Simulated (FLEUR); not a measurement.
InRh: band structure with PBEsol

InRh:

```
CELL_PARAMETERS angstrom
3.29917 0.00000 0.00000
0.00000 3.29917 0.00000
0.00000 0.00000 3.29917
ATOMIC_POSITIONS crystal
In 0.50000 0.50000 0.50000
Rh 0.00000 0.00000 0.00000
```

* Program: FLEUR MaX-R8.1 (later development tree)
* Task: band structure
* Functional: PBEsol
* Potentials or basis: all-electron
* Basis: FLAPW
* Kmax: 4.64 1/bohr
* k mesh: 8 × 8 × 8
* Occupations: fermi-dirac, width 0.05 eV
* Spin: no spin polarisation
* Gmax: 14.4 1/bohr
* Muffin-tin radii: In 2.11, Rh 2.34 bohr
* lmax: In 9, Rh 10
* lnonsphr: In 9, Rh 10
* Local orbitals a species: In 5, Rh 5
* Max iterations: 60
* Mixing factor: 0.05
* Mixer: Anderson
* Mixer history: 15
* Density convergence: 1e-05 me/bohr^3

```
Band gap along the path                               : none (metal or under the smearing width)
Valence electrons inside the program's atomic spheres : In 18.16; Rh 15.27 (radii In 2.11, Rh 2.34 bohr)
```

Levels at the corners of the path, in eV from the Fermi level:
```tsv
point	band 17	band 18	band 19	band 20	band 21	band 22
Γ	-1.08	-1.08	-1.08	4.36	4.36	4.36
X	-2.27	-2.27	-1.15	0.02	9.80	9.84
M	-2.04	-1.58	-1.58	-0.46	2.37	3.19
Γ	-1.08	-1.08	-1.08	4.36	4.36	4.36
R	-0.41	-0.41	-0.15	4.07	4.07	4.07
X	-2.27	-2.27	-1.15	0.02	9.80	9.84
M	-2.04	-1.58	-1.58	-0.46	2.37	3.19
R	-0.41	-0.41	-0.15	4.07	4.07	4.07
```

Core levels (eV from the Fermi level):
```
atom                                                                                                                             levels
1 In  1s1/2 -27718.1, 2s1/2 -4145.7, 2p1/2 -3866.4, 2p3/2 -3655.7, 3s1/2 -783.0, 3p1/2 -670.3, 3p3/2 -632.2, 3d3/2 -432.7, 3d5/2 -424.9
2 Rh  1s1/2 -23008.9, 2s1/2 -3331.6, 2p1/2 -3084.8, 2p3/2 -2940.3, 3s1/2 -591.6, 3p1/2 -495.0, 3p3/2 -470.1, 3d3/2 -299.0, 3d5/2 -294.1
```

Wall time 52 s on 1 thread of Arm Neoverse V2 (shared host), peak memory 0.07 GiB.

Caveat: spin-orbit coupling is left out, which moves the levels of the heavy elements.
